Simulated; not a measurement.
**Debugging a calculation of BePd**

Intended: BePd, PBE, plane waves and PAW. The input:

```yaml
crystal:
  lattice:
    - [2.813, 0.0, 0.0]
    - [0.0, 2.813, 0.0]
    - [0.0, 0.0, 2.813]
  atoms:
    - { symbol: Be, position: [0.0, 0.0, 0.0] }
    - { symbol: Pd, position: [0.5, 0.5, 0.5], spin: 2.0 }
basis:
  ecutwfc: 420
kpoints:
  mp_grid: { grid: [14, 14, 14] }
hamiltonian:
  xc: pbe
scf:
  occupations: { method: gaussian, width: 0.1 }
output:
  forces: true
  stress: true
  eigenvalues: true
  populations: true
magnetization:
  spin_polarized: false
```

The program printed:

```text
Error: inconsistent input (magnetization.spin_polarized): false but per-atom `spin:`, `per_species`, `initial_magnetization`, `magnetic_field`, or `spin_locking` is set
```

Problem. Why did this happen?

Solution. The fault is starting moments without spin polarisation. Moments need two spin channels. The cure is the moments removed, as this run is meant to be without spin (a magnetic crystal would need spin polarisation switched on instead).

The change to the input:

```diff
 crystal:
   atoms:
-    - { symbol: Pd, position: [0.5, 0.5, 0.5], spin: 2.0 }
+    - { symbol: Pd, position: [0.5, 0.5, 0.5] }
-magnetization:
-  spin_polarized: false
```

Result of the mended run: no gap, a pressure of 3.01 GPa.